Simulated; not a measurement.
# TlBiTe2: a single-point run

Aim: a sound single-point run of TlBiTe2. The structure is shown as the input types it.

The COD entry's cell or inner coordinates are ideal or old and differ from later refinements, so a difference from it is no clean test against experiment.

Computed with an electronic-structure code (density functional or hybrid calculation with the settings of its input, plane waves (as first typed), unless a step's input says otherwise).

1 further run of the same task is left out (for a known fault of the program).

### Step 1. The system as given

Symmetry: R-3m, No. 166, trigonal system. The conventional cell has a = 4.555 Å, b = 4.555 Å, c = 23.817 Å, α = 90.00°, β = 90.00°, γ = 120.00°. Tl (site symmetry -3m) has 6 Te at 3.43 Å as nearest neighbours. Bi (site symmetry -3m) is surrounded by 6 Te at 3.17 Å. Te (site symmetry 3m) has 3 Bi at 3.17 Å and 3 Tl at 3.43 Å as nearest neighbours.

As a file:

```cif
data_structure
_symmetry_space_group_name_H-M 'R-3m:H'
_symmetry_Int_Tables_number 166
_cell_length_a 4.5548
_cell_length_b 4.5548
_cell_length_c 23.8166
_cell_angle_alpha 90.000
_cell_angle_beta 90.000
_cell_angle_gamma 120.000
_cell_volume 427.90
loop_
_atom_site_label
_atom_site_type_symbol
_atom_site_symmetry_multiplicity
_atom_site_Wyckoff_symbol
_atom_site_fract_x
_atom_site_fract_y
_atom_site_fract_z
_atom_site_occupancy
Tl1 Tl 3 a 0.00000 0.00000 0.00000 1
Bi1 Bi 3 b 0.33333 0.66667 0.16667 1
Te1 Te 6 c 0.66667 0.33333 0.09247 1
```

### Step 2. Running it

File input.yaml:

```yaml
crystal:
  lattice:
    - [2.277386798, 1.3148498809, 7.9388563412]
    - [-2.277386798, 1.3148498809, 7.9388563412]
    - [0.0, -2.6296997617, 7.9388563412]
  atoms:
    - { symbol: Tl, position: [0.0, 0.0, 0.0] }
    - { symbol: Bi, position: [0.5, 0.5, 0.5] }
    - { symbol: Te, position: [0.7591329969, 0.7591329969, 0.7591329969] }
    - { symbol: Te, position: [0.2408670031, 0.2408670031, 0.2408670031] }
kpoints:
  mp_grid: { grid: [4, 4, 4] }
hamiltonian:
  xc: r2scan
scf:
  occupations: { method: fixed }
  n_extra_bands: 5
  mixing: { beta: 0.005 }
  max_iter: 61
output:
  forces: true
  stress: true
  eigenvalues: true
```

The run is started by

```
$ dft run input.yaml --threads 4 --pin off --max-ram 3686MiB --backend cpu --events-out ev --progress --plain --runs-dir out
```

**Question.** How will this run end, and is anything wrong with its input?

This run ends as converged. Convergence says nothing about whether the input makes sense.

Look at the input: scf.mixing.beta is 0.005. What could go wrong: mixing too weak. Here it converged all the same; such a setting changes the road, not the converged state.

To check: delete scf.mixing.beta (the default then holds).

Time and hardware: of two timed runs behind this (inputs of 4 atoms), the shorter took 6.1 s of wall time and the longer 7.6 s, on 4 threads of Arm Neoverse N1. Of these: r2SCAN single point, 6.1 s. The hosts were shared with other jobs. The program was a development build.
